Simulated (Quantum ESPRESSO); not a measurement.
CuPt under changes of volume

One of the cells (13.644 Å³/atom); the others are scaled copies at fixed shape and fractional positions:

```
Pt Cu
1.0
     1.36230    0.78652    4.24445
    -1.36230    0.78652    4.24445
     0.00000   -1.57305    4.24445
Pt Cu
1 1
Direct
  0.50000 0.50000 0.50000
  0.00000 0.00000 0.00000
```

The cell comes from a database or a generator and needn't be the stable form of this composition.

```yaml
Program: Quantum ESPRESSO 7.5
Functional: r2SCAN
Potentials_or_basis: SG15 PBE 1.2
Cutoff: 1197 eV
Density_cutoff: 4789 eV
k_mesh: 4 × 4 × 4
Occupations: fermi-dirac, width 0.05 eV
Spin: no spin polarisation
```

```csv
volume (Å³/atom),energy over the lowest point (meV/atom),pressure (GPa)
12.825,28.55,13.8
13.098,10.04,7.9
13.371,?,?
13.644,0.00,-1.8
13.916,6.43,-5.8
14.189,19.29,-9.2
14.462,37.55,-12.1
```

Task: What does the run at 13.371 Å³/atom give?

Result: Energy over the lowest point 0.89 meV/atom; pressure 2.8 GPa.

Worked out: A Birch-Murnaghan fit of order 3 (a polynomial in V^(-2/3)) to the other rows has its minimum at 13.54 Å³/atom with B0 = V·E''(V) = 222 GPa and B' = 5.5 at fixed shape and positions, which overstates the stiffness. It gives 0.88 meV/atom at 13.371 Å³/atom, against the run's 0.89, and -dE/dV = 2.8 GPa, against 2.8.

Energies are extrapolated to zero smearing.

Caveats: all runs use coarse meshes; the potentials were made for another functional, which shifts forces and pressure.

Cost: 7 timed runs behind this (r2SCAN single point; inputs of 2 atoms) took 3.4 to 4 min of wall time each (median 3.6 min), on 2 MPI ranks of AMD EPYC 7R32 (Zen 2). Launch command: `OMP_NUM_THREADS=1 mpirun -n 2 pw.x -nk 2 -in pw.in > pw.out`. The hosts were shared with other jobs, which can slow a run.
